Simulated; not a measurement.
CaS (Oldhamite): the effect of functional

CaS (Oldhamite):

```
CELL_PARAMETERS angstrom
0.00000 2.78496 2.78496
2.78496 0.00000 2.78496
2.78496 2.78496 0.00000
ATOMIC_POSITIONS crystal
Ca 0.00000 0.00000 0.00000
S 0.50000 0.50000 0.50000
```

The cell isn't the ideal one: volume scaled by 0.94.

Alike in all runs:

| Item | Value |
| --- | --- |
| Program | unnamed code |
| Task | single point |
| Potentials or basis | built-in PAW |
| k mesh | 8 × 8 × 8 |
| Occupations | fermi-dirac, width 0.05 eV |
| Spin | no spin polarisation |

**Question.** One run gave: gap on the mesh 1.98 eV; pressure -0.2 GPa. Which functional did it use?
A. LDA
B. r2SCAN
C. PBEsol

**Answer.** A.

```csv
functional,cutoff,gap on the mesh (eV),pressure (GPa)
LDA,420 eV (not typed: the program's choice for these potentials),1.98,-0.2
PBEsol,420 eV (not typed: the program's choice for these potentials),2.07,2.2
r2SCAN,500 eV (not typed: the program's choice for these potentials),2.63,4.7
```

Caveats: the PAW data sets come from PBE, with cores solved anew for the run's functional, which leaves a small shift of forces and pressure.

A k mesh can miss the band edges.

Runs at the PBE level aren't shown here.

Wall-clock times with 2 atoms in the input: LDA single point, 0.59 s; PBEsol single point, 0.63 s; r2SCAN single point, 1.4 s. They ran on 2 threads of Arm Neoverse V2. Each time covers all that its run computed. The hosts were shared, and the program was a development build.
